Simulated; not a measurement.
**YHSe (P-6m2): zero-pressure volume and bulk modulus with RPBE + D4**

An exercise on one series of results from a longer session: the logs are not shown, and one member is left open.

Program: an electronic-structure code. Level of theory: DFT RPBE + D4, scalar-relativistic, plane waves, PAW. These are calculated values, not measurements.

1 further run of the same task is left out (it didn't finish). Runs told in other sessions of the task aren't counted.

## The system as given

Symmetry: P-6m2, No. 187, hexagonal system. The conventional cell has a = 3.841 Å, b = 3.841 Å, c = 3.916 Å, α = 90.00°, β = 90.00°, γ = 120.00°. Around H (site symmetry -6m2) lie 3 Y at 2.22 Å. Se (site symmetry -6m2) has 6 H at 2.96 Å and 6 Y at 2.96 Å in its first shell of neighbours. Y (site symmetry -6m2) is surrounded by 3 H at 2.22 Å and 6 Se at 2.96 Å.

Structure file:

```
H Se Y
1.0
     3.84093    0.00000    0.00000
    -1.92047    3.32634    0.00000
     0.00000    0.00000    3.91555
H Se Y
1 1 1
Direct
  0.33333 0.66667 0.00000
  0.66667 0.33333 0.50000
  0.00000 0.00000 0.00000
```

An earlier run at PBE left this cell at 16.675 Å³/atom and 0.17 GPa (8×8×6 mesh), mesh gap 1.55 eV.

Set-up of the first run:

File input.yaml:

```yaml
crystal:
  lattice:
    - [3.8409319348, 0.0, 0.0]
    - [-1.9204659674, 3.3263446297, 0.0]
    - [0.0, 0.0, 3.9155501706]
  atoms:
    - { symbol: H, position: [0.3333333333, 0.6666666667, 0.0] }
    - { symbol: Se, position: [0.6666666667, 0.3333333333, 0.5] }
    - { symbol: "Y", position: [0.0, 0.0, 0.0] }
basis:
  ecutwfc: 420
  ecutrho_ratio: 4
kpoints:
  mp_grid: { grid: [8, 8, 6] }
hamiltonian:
  xc: rpbe
  dispersion: d4
scf:
  occupations: { method: gaussian, width: 0.05 }
output:
  forces: true
  stress: true
  eigenvalues: true
relax:
  f_tol: 0.02
  max_steps: 40
  cell: { stress_tol: 0.2, fix: [volume] }
```

Run with:

```console
> dft run input.yaml --threads 4 --pin off --max-ram 8192MiB --backend cpu --events-out ev --progress --plain --runs-dir out
```

Steps of the session up to this table: At the given cell; Stepping to 16.331 Å³/atom; Stepping to 16.047 Å³/atom; Volume × 0.98 of the new zero; Volume × 1.02 of the new zero; Volume × 0.96 of the new zero; Volume × 1.04 of the new zero.

One of the session's tables, all rows but one given; the rest of the session is left out.

It belongs to the step «Energy and pressure against volume». 

| volume (Å³/atom) | energy (meV/atom) | pressure (GPa) |
| --- | --- | --- |
| 15.405 | 7.43 | 3.85 |
| 15.726 | 1.79 | 1.82 |
| 16.047 | 0.00 | -0.01 |
| 16.368 | ? | ? |
| 16.689 | 6.55 | -3.15 |

Q: Estimate the row for volume (Å³/atom) = 16.368 from the others.

Worked estimate for «energy (meV/atom)». A straight line through the neighbours (16.047, 0.00) and (16.689, 6.55) gives 0.00 + (6.55 − 0.00) × (16.368 − 16.047) / (16.689 − 16.047) = 3.27; a parabola fitted to 3 rows on both sides gives 1.59.

The run gave: energy (meV/atom): 1.70; pressure (GPa): -1.66. In «energy (meV/atom)» the line misses by +1.57 and the parabola by -0.11.

Timing: 8 of the runs behind this (inputs of 3 atoms) needed 2.2 to 4.5 s of wall time each (median 2.3 s), on 4 threads of Arm Neoverse V2. Among them: PBE fixed-volume relaxation, 2.2 s. The hosts were shared, so the times are rough. The program was a development build.
